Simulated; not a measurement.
Runs of the program on SiO2. The structure is tetragonal, space group I-42d (No. 122). Conventional cell: a = 4.955 Å, b = 4.955 Å, c = 7.311 Å, α = 90.00°, β = 90.00°, γ = 90.00°. Si (site symmetry -4) has 4 O at 1.61 Å as nearest neighbours. Around O (site symmetry 2) lie 2 Si at 1.61 Å. The cell comes from a database or a generator and needn't be the stable form of this composition.

```csv
task,level,potentials or basis,cell,k mesh,cutoff (eV),points for each segment of the path,mesh quality,gap on the mesh (eV),pressure (GPa),relaxed volume (Å³/atom),largest force (eV/Å)
relaxation of cell and atoms,PBEsol,built-in PAW,relaxed,8 × 8 × 8,420,-,not flagged,5.82,0.0,15.17,-
band structure,PBE,PseudoDojo standard (PBE files),as given,8 × 8 × 8,1143,14,not flagged,5.96,(c),-,0.23
relaxation of cell and atoms,BLYP+D3(BJ),built-in PAW,relaxed,8 × 8 × 8,420,-,not flagged,6.01,0.0,14.42,-
single point,PBE,built-in PAW,as given,3 × 3 × 3,420,-,coarse,5.92,(b),-,(a)
```

Alike in all rows: no spin polarisation; smearing fermi-dirac 0.05 eV.

Q: Estimate the missing entries.

A: (a) 0.27; (b) 4.4; (c) 4.0.

Caveats: some runs use coarse meshes; the plane-wave basis is chosen anew once the cell has moved, so the energies of steps on either side of that aren't comparable (some runs); the PAW data sets come from PBE, with cores solved anew for the run's functional, which leaves a small shift of forces and pressure (some runs); odd divisions of the mesh miss points on the zone boundary, where band edges often lie, so the gap on the mesh can be too wide (some runs).

A k mesh can miss the band edges.

Wall times with 6 atoms in the input: PBE single point, 0.77 s; PBEsol cell relaxation, 32 s; BLYP+D3(BJ) cell relaxation, 56 s; PBE band structure, 66 s. They ran on 2 threads of Arm Neoverse V2. Launch command: `dft run input.yaml --threads 2 --pin off --max-ram 5632MiB --backend cpu --events-out ev --progress --plain --runs-dir out`. The times give a sense of scale, and aren't a controlled comparison. The hosts were shared, and the program was a development build.
